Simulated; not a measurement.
# AlPd: short molecular dynamics at 200 K

Level of theory: DFT PBE, scalar-relativistic, plane waves, PAW. The runs took a 420 eV cutoff, a shifted (0.5, 0.5, 0.5 steps) 2×2×2 mesh and Fermi–Dirac smearing (0.05 eV). The mesh is coarse. No spin polarisation.

16 atoms, starting at 1.00 times the perfect crystal's volume (space group Pm-3m, the cell as given, not relaxed at this level); Langevin thermostat and barostat at 200 K (friction 0.05 fs⁻¹), target pressure 0 GPa; 62 steps of 1.5 fs. The run is short and not equilibrated. The crystal has no gap, and so coarse a mesh can leave errors of tens of meV/atom and of a GPa or more. The steps keep the starting cell's plane waves.

First frame:

```
Al Pd
1.0
     0.00000    0.00000    6.10105
     6.10105    0.00000    0.00000
     0.00000    6.10105    0.00000
Al Pd
8 8
Direct
  0.00000 0.00000 0.00000
  0.50000 0.00000 0.00000
  0.00000 0.00000 0.50000
  0.50000 0.00000 0.50000
  0.00000 0.50000 0.00000
  0.50000 0.50000 0.00000
  0.00000 0.50000 0.50000
  0.50000 0.50000 0.50000
  0.25000 0.25000 0.25000
  0.75000 0.25000 0.25000
  0.25000 0.25000 0.75000
  0.75000 0.25000 0.75000
  0.25000 0.75000 0.25000
  0.75000 0.75000 0.25000
  0.25000 0.75000 0.75000
  0.75000 0.75000 0.75000
```

```
Mean temperature over the second half                                                                                                                                                                     : 189 K
Mean pressure over the second half (kinetic part included)                                                                                                                                                : -0.9 GPa
Mean potential energy above the perfect crystal (as given, at volume ratio 1; besides heat the difference comes from the crystal's own pressure of 5.4 GPa; the free energy holds the electrons' entropy) : 11 meV/atom
Mean volume over the second half                                                                                                                                                                          : 14.86 Å³/atom
Mean-square drift of Al from first to last step (mean shift of all atoms removed)                                                                                                                         : 0.01 Å²
Mean-square drift of Pd from first to last step (mean shift of all atoms removed)                                                                                                                         : 0.01 Å²
```

Pair distribution functions g(r), second half of the run, up to half the cell's height:

| r (Å) | Al-Al | Al-Pd | Pd-Pd |
| --- | --- | --- | --- |
| 2.35 | 0.0 | 0.0 | 0.0 |
| 2.45 | 0.0 | 0.1 | 0.0 |
| 2.55 | 0.0 | 2.9 | 0.0 |
| 2.65 | 0.0 | 13.3 | 0.0 |
| 2.75 | 0.0 | 9.0 | 0.0 |
| 2.85 | 0.0 | 0.8 | 0.1 |
| 2.95 | 1.7 | 0.2 | 1.5 |

Along the run (potential energy from its first value; pressure with the kinetic part):

| t (fs) | T (K) | ΔE_pot (meV/atom) | P (GPa) |
| --- | --- | --- | --- |
| 0.0 | 188 | 0.0 | 5.5 |
| 3.0 | 224 | 0.1 | 5.5 |
| 6.0 | 222 | 0.0 | 5.1 |
| 9.0 | 197 | -0.4 | 4.3 |
| 12.0 | 171 | -0.5 | 3.3 |
| 15.0 | 152 | -0.3 | 2.3 |
| 18.0 | 169 | 0.6 | 1.3 |
| 21.0 | 143 | 1.5 | 0.4 |
| 24.0 | 141 | 2.7 | -0.3 |
| 27.0 | 138 | 4.3 | -0.9 |
| 30.0 | 136 | 6.1 | -1.3 |
| 33.0 | 155 | 7.4 | -1.6 |
| 36.0 | 157 | 8.3 | -1.8 |
| 39.0 | 163 | 9.0 | -1.9 |
| 42.0 | 227 | 9.6 | -1.9 |
| 45.0 | 269 | 10.1 | -1.7 |
| 48.0 | 223 | 10.5 | -1.6 |
| 51.0 | 190 | 10.4 | -1.5 |
| 54.0 | 226 | 10.7 | -1.5 |
| 57.0 | 191 | 10.5 | -1.5 |
| 60.0 | 170 | 10.2 | -1.6 |
| 63.0 | 182 | 9.8 | -1.5 |
| 66.0 | 196 | 9.7 | -1.4 |
| 69.0 | 166 | 10.4 | -1.6 |
| 72.0 | 194 | 10.7 | -1.6 |
| 75.0 | 178 | 10.9 | -1.5 |
| 78.0 | 213 | 11.2 | -1.2 |
| 81.0 | 230 | 11.0 | -0.7 |
| 84.0 | 184 | 11.1 | -0.1 |
| 87.0 | 162 | 11.8 | 0.6 |
| 90.0 | 163 | 12.5 | 1.2 |
| 93.0 | 159 | 13.0 | 1.8 |

Cost: 1 run of about 5.3 core-minutes (earlier runs that led there not counted), on Intel Xeon Platinum 8559C (Emerald Rapids) (shared hosts).